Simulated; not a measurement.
NbMoW:

```
W Mo Nb
1.0
     0.00000    2.27316    6.80817
     1.60428    0.00000    6.80817
     1.60428    2.27316    0.00000
W Mo Nb
1 1 1
Direct
  0.66307 0.66307 0.33693
  0.00325 0.00325 0.99675
  0.33368 0.33368 0.66632
```

The cell comes from a database or a generator and needn't be the stable form of this composition.

* Program: an electronic-structure code
* Task: relaxation of cell and atoms
* Functional: PBEsol
* Potentials or basis: built-in PAW
* Cutoff: 420 eV (not typed: the program's choice for these potentials)
* k mesh: 10 × 10 × 10
* Occupations: fermi-dirac, width 0.05 eV
* Spin: no spin polarisation

At the start: volume 16.55 Å³/atom.

Q: Where does the relaxation end?

A: It ends after 6 steps and the volume is 16.07 Å³/atom (-2.9 %); space group Fmm2 (No. 42, to 0.05 Å).

The path:
```csv
step,energy change (eV),largest force (eV/Å),volume (Å³)
1,0.0000,0.1725,49.66
2,-0.0344,0.0506,48.41
3,-0.0353,0.0073,48.19
4,-0.0353,0.0027,48.20
5,-0.0353,0.0017,48.21
6,-0.0350,0.0017,48.21
```

Final structure:
```
W Mo Nb
1.0
     0.00000    2.25118    6.74169
     1.58813    0.00000    6.74169
     1.58813    2.25118    0.00000
W Mo Nb
1 1 1
Cartesian
  1.5881 2.2512 8.9518
  1.5881 2.2512 0.0317
  1.5881 2.2512 4.4999
```

Caveat: the plane-wave basis is chosen anew once the cell has moved, so the energies of steps on either side of that aren't comparable; the PAW data sets come from PBE, with cores solved anew for the run's functional, which leaves a small shift of forces and pressure.

The PBEsol cell relaxation behind this (3 atoms in its input) took 85 s of wall time on 2 threads of Intel Xeon Platinum 8259CL (Skylake/Cascade Lake), with a peak memory of 0.6 GiB. The command was `dft run input.yaml --threads 2 --pin off --max-ram 5632MiB --backend cpu --events-out ev --progress --plain --runs-dir out`. The host was shared, and the program was a development build.
